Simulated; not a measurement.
# Ca2AsI: pressure against volume

The task here is to estimate one member of a computed series from the others.

Computed with an electronic-structure code (DFT PBEsol, scalar-relativistic, unless a step's input says otherwise).

### The starting structure

The structure is trigonal, space group R-3m (No. 166). The conventional cell has a = 4.397 Å, b = 4.397 Å, c = 22.290 Å, α = 90.00°, β = 90.00°, γ = 120.00°. Ca (site symmetry 3m) has 3 As at 2.92 Å and 3 I at 3.41 Å as nearest neighbours. Around As (site symmetry -3m) lie 6 Ca at 2.92 Å. I (site symmetry -3m) has 6 Ca at 3.41 Å as nearest neighbours.

As a file:

```
CELL_PARAMETERS angstrom
2.19850 1.26930 7.43000
-2.19850 1.26930 7.43000
0.00000 -2.53861 7.43000
ATOMIC_POSITIONS crystal
Ca 0.23130 0.23130 0.23130
Ca 0.76870 0.76870 0.76870
As 0.50000 0.50000 0.50000
I 0.00000 0.00000 0.00000
```

Atoms are numbered in the order of the input: Ca1, Ca2, As3, I4.

Set-up of the first run:

The input, input.yaml:

```yaml
crystal:
  lattice:
    - [2.1687861078, 1.2521492432, 7.3295822849]
    - [-2.1687861078, 1.2521492432, 7.3295822849]
    - [0.0, -2.5042984863, 7.3295822849]
  atoms:
    - { symbol: Ca, position: [0.2313, 0.2313, 0.2313] }
    - { symbol: Ca, position: [0.7687, 0.7687, 0.7687] }
    - { symbol: As, position: [0.5, 0.5, 0.5] }
    - { symbol: I, position: [0.0, 0.0, 0.0] }
kpoints:
  mp_grid: { grid: [7, 7, 7] }
  band_path:
    path:
      - [0.0, 0.0, 0.0]
      - [0.5, 0.5, 0.5]
      - [0.8138769335, 0.1861230665, 0.5]
      - [0.5, -0.1861230665, 0.1861230665]
      - [0.5, 0.0, 0.0]
      - [0.0, 0.0, 0.0]
      - [0.3430615332, -0.3430615332, 0.0]
      - [0.6569384668, 0.0, 0.3430615332]
      - [0.5, 0.0, 0.5]
    npoints: 5
scf:
  occupations: { method: fermi_dirac, width: 0.03 }
hamiltonian:
  xc: pbesol
  pseudopotentials: { kind: all_electron, lapw: { basis_error: 0.001 } }
output:
  forces: true
  stress: true
  eigenvalues: true
```

On the command line:

```bash
$ dft run input.yaml --threads 1 --pin off --max-ram 4096MiB --backend cpu --events-out ev --progress --plain --runs-dir out
```

Among the steps run: Volume × 0.96, LAPW; Volume × 0.96, PAW; Volume × 0.96, crystal datasets; Volume × 0.99, LAPW; Volume × 0.99, PAW; Volume × 0.99, crystal datasets; Volume × 1.02, LAPW; Volume × 1.02, PAW; Volume × 1.02, crystal datasets; Volume × 1.06, LAPW; Volume × 1.06, PAW; Volume × 1.06, crystal datasets.

One table of the session follows, with a row left open; its other results are not shown here.

It belongs to the step «Fits». 

| method | volume (Å³/atom) | pressure (GPa) | gap on the k mesh (eV) | largest force (eV/Å) |
| --- | --- | --- | --- | --- |
| LAPW | 29.857 | 0.04 | 1.48 | 0.102 |
| LAPW | 30.790 | -1.08 | 1.52 | 0.011 |
| LAPW | 31.723 | -2.04 | 1.56 | 0.113 |
| LAPW | 32.967 | -3.10 | 1.60 | 0.232 |
| PAW | 29.857 | 0.04 | 1.48 | 0.103 |
| PAW | 30.790 | -1.08 | 1.52 | 0.011 |
| PAW | 31.723 | -2.04 | 1.56 | 0.112 |
| PAW | 32.967 | -3.10 | 1.60 | 0.231 |
| crystal datasets | 29.857 | 0.04 | 1.48 | 0.102 |
| crystal datasets | 30.790 | ? | ? | ? |
| crystal datasets | 31.723 | -2.04 | 1.56 | 0.113 |
| crystal datasets | 32.967 | -3.10 | 1.60 | 0.232 |

Estimate the missing values for crystal datasets, 30.790.

As computed: pressure (GPa): -1.09; gap on the k mesh (eV): 1.52; largest force (eV/Å): 0.011. In the column «pressure (GPa)» it lies between crystal datasets, 31.723 (-2.04) and LAPW, 30.790 (-1.08).

Caveats from the session: Shape and positions are held, so a fully relaxed modulus can be lower. Warnings in the runs' records: gradients without spin orbit, crystal datasets made.

Run times: 12 timed runs behind this (inputs of 4 atoms) took 9.8 to 43 s of wall time each (median 28 s), on one thread of Arm Neoverse V2. The hosts were shared, so the times are rough. The program was a development build.
